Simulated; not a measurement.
The system is H.

```
H
1.0
     2.64964    0.00000    0.00000
     0.00000    2.64964    0.00000
     0.00000    0.00000    0.98049
H
1
Direct
  0.00000 0.00000 0.50000
```

| Property | Result |
| --- | --- |
| Program | unnamed code |
| Task | relaxation of cell and atoms |
| Functional | RPBE |
| Dispersion | D3(BJ) |
| Potentials or basis | all-electron LAPW, scalar-relativistic |
| Basis error allowed | 0.001 eV/atom |
| k mesh | 10 × 10 × 26 |
| Occupations | fermi-dirac, width 0.1 eV |
| Spin | no spin polarisation |

At the start: volume 6.88 Å³/atom.

Problem. How do energy, volume and symmetry change on relaxing?

Solution. Over 12 steps the energy falls by 3.5 meV/atom and the volume is 5.06 Å³/atom (-26.4 %); space group P4/mmm (No. 123, to 0.05 Å).

Step by step:
| step | energy change (eV) | largest force (eV/Å) | volume (Å³) |
| --- | --- | --- | --- |
| 1 | 0.0000 | 0.0000 | 6.88 |
| 2 | -0.0004 | 0.0000 | 6.88 |
| 3 | -0.0007 | 0.0000 | 6.82 |
| 4 | -0.0009 | 0.0000 | 6.70 |
| 5 | -0.0011 | 0.0000 | 6.50 |
| 6 | -0.0012 | 0.0000 | 6.32 |
| 7 | -0.0021 | 0.0000 | 5.84 |
| 8 | -0.0034 | 0.0000 | 5.25 |
| 9 | -0.0035 | 0.0000 | 5.15 |
| 10 | -0.0035 | 0.0000 | 5.03 |
| 11 | -0.0035 | 0.0000 | 5.06 |
| 12 | -0.0035 | 0.0000 | 5.06 |

Final structure:
```xyz
1
Lattice="2.2593 0.0000 0.0000 0.0000 2.2593 0.0000 0.0000 0.0000 0.9919" Properties=species:S:1:pos:R:3 pbc="T T T"
H     0.0000    0.0000    0.4959
```

Caveat: the volume moved by over 15 %.

The RPBE+D3(BJ) cell relaxation behind this took 25 s on one thread of Intel Xeon at 2.7 GHz, with a peak memory of 0.29 GiB. Command: `dft run input.yaml --threads 1 --pin off --max-ram 3072MiB --backend cpu --events-out ev --progress --plain --runs-dir out`. The host was shared with other jobs. The program was a development build.
